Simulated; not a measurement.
Here is a calculation.

input.yaml

```yaml
crystal:
  lattice:
    - [0.0, 3.2825, 3.2825]
    - [3.2825, 0.0, 3.2825]
    - [3.2825, 3.2825, 0.0]
  atoms:
    - { symbol: Bi, position: [0.5, 0.5, 0.5] }
    - { symbol: La, position: [0.0, 0.0, 0.0] }
hamiltonian:
  xc: pbe
  pseudopotentials: { kind: paw }
kpoints:
  mp_grid: { grid: [7, 7, 7] }
scf:
  occupations: { method: gaussian, width: 0.021 }
output:
  forces: true
  stress: true
  eigenvalues: true
```

Potentials or basis: built-in PAW.

Launch:

```sh
$ dft run input.yaml --threads 2 --pin off --max-ram 5632MiB --backend cpu --events-out ev --progress --plain --runs-dir out
```

(1) What does it give for the pressure?

(2) Estimate the band gap on the k mesh.

Answers

(1) 2.3 GPa.

(2) none (metal or under the smearing width).

Caveat: spin-orbit coupling is left out, which moves the levels of the heavy elements.

Timing: the PBE single point behind this (2 atoms in its input) took 1.1 s (wall time) on 2 threads of Arm Neoverse V1, with a peak memory of 0.35 GiB. The host was shared, so the time is rough. The program was a development build.
